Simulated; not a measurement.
**Varying the input for YMg**

The reference input for the program (plane-wave DFT with PAW):

```yaml
crystal:
  lattice:
    - [3.797, 0.0, 0.0]
    - [0.0, 3.797, 0.0]
    - [0.0, 0.0, 3.797]
  atoms:
    - { symbol: "Y", position: [0.5, 0.5, 0.5] }
    - { symbol: Mg, position: [0.0, 0.0, 0.0] }
basis:
  ecutwfc: 420
kpoints:
  mp_grid: { grid: [4, 4, 4] }
hamiltonian:
  xc: pbe
scf:
  occupations: { method: gaussian, width: 0.1 }
output:
  forces: true
  stress: true
  eigenvalues: true
```

Command:

```bash
dft run input.yaml --threads 1 --pin off --max-ram 1331MiB --backend cpu --events-out ev --progress --plain --runs-dir out
```

The run converges in 6 SCF iterations on 10 irreducible k-points: pressure -0.12 GPa, no gap.

The inputs are trials, many of them unsound on purpose. Their numbers show the effect of the settings and aren't properties of the material. Each trial's input is given as a difference from the reference's; energies are extrapolated to zero smearing where there is one, and pressure is positive in compression.

Trial 1:

```diff
 hamiltonian:
+  hubbard: { sites: [{ species: "Y", l: d, u: 6.8, j: 0.45 }] }
```

What does the program give?

The run converges in 8 SCF iterations on 10 irreducible k-points: pressure 8.40 GPa, no gap. It warns that the count of filled bands differs between k-points. Under a U the state reached may not be the lowest.

Trial 2:

```diff
 basis:
+  ecutrho_ratio: 6
 kpoints:
-  mp_grid: { grid: [4, 4, 4] }
+  mp_grid: { grid: [1, 1, 1] }
 hamiltonian:
-  xc: pbe
+  xc: pbesol
 scf:
-  occupations: { method: gaussian, width: 0.1 }
+  occupations: { method: gaussian, width: 0.016 }
+  eigensolver: { real_solve: false }
+  max_iter: 59
 output:
+  dos: {}
```

What happens?

The run converges in 7 SCF iterations on 1 irreducible k-point: pressure -13.71 GPa, no gap.

Trial 3 (origin moved):

```diff
 crystal:
   atoms:
-    - { symbol: "Y", position: [0.5, 0.5, 0.5] }
-    - { symbol: Mg, position: [0.0, 0.0, 0.0] }
+    - { symbol: "Y", position: [0.832, 0.532, 0.986] }
+    - { symbol: Mg, position: [0.332, 0.032, 0.486] }
+  symmetry: { detect: false }
 basis:
-  ecutwfc: 420
+  ecutwfc: "35 Ry"
+  precision: f64
 kpoints:
-  mp_grid: { grid: [4, 4, 4] }
+  mp_grid: { kspacing: 0.94 }
 scf:
+  eigensolver: { kind: davidson, full_accuracy: true }
+  max_iter: 57
```

How does this run end?

The run converges in 8 SCF iterations on 8 irreducible k-points: energy 71.7 meV per atom below the reference, pressure -0.97 GPa, no gap.

Trial 4:

```diff
 kpoints:
-  mp_grid: { grid: [4, 4, 4] }
+  mp_grid: { grid: [1, 2, 3] }
 scf:
+  n_extra_bands: 30
+  convergence: { dr2_threshold: "1e-11 eV" }
```

What does the program give?

The run converges in 10 SCF iterations on 4 irreducible k-points: energy 649 meV per atom below the reference, pressure 0.87 GPa, no gap. It warns that the mesh lowers the symmetry.

Trial 5 (strained):

```diff
 crystal:
   lattice:
-    - [3.797, 0.0, 0.0]
-    - [0.0, 3.797, 0.0]
-    - [0.0, 0.0, 3.797]
+    - [3.9205579619, 0.1838326034, 0.025867784]
+    - [0.1838326034, 3.7921529261, 0.018252372]
+    - [0.025867784, 0.018252372, 3.7669621442]
+  symmetry: { detect: false }
 kpoints:
-  mp_grid: { grid: [4, 4, 4] }
+  mp_grid: { grid: [1, 1, 1], shift: [0.5, 0.5, 0] }
 scf:
-  occupations: { method: gaussian, width: 0.1 }
+  occupations: { method: cold, width: "0.02 Ry" }
+  convergence: { dr2_threshold: "1e-5 eV" }
```

What happens?

The run converges in 10 SCF iterations on 1 irreducible k-point: energy 1.03 eV per atom above the reference, pressure 2.78 GPa, no gap. It warns that the SCF threshold is loose for the forces; that the SCF threshold is loose for the stress.

Trial 6 (volume scaled):

```diff
 crystal:
   lattice:
-    - [3.797, 0.0, 0.0]
-    - [0.0, 3.797, 0.0]
-    - [0.0, 0.0, 3.797]
+    - [3.8836062354, 0.0, 0.0]
+    - [0.0, 3.8836062354, 0.0]
+    - [0.0, 0.0, 3.8836062354]
 basis:
+  ecutrho_ratio: 4
```

How does this run end?

The run converges in 6 SCF iterations on 10 irreducible k-points: energy 16.9 meV per atom above the reference, pressure -2.39 GPa, no gap.

Wall time of the runs with 2 atoms in the input: PBEsol single point, 2.7 s; PBE single point (5 runs), 2.5 to 5.3 s each; PBE+U single point, 6.9 s. They ran on one thread (processor not recorded). This isn't a like-for-like benchmark. The program was a development build.
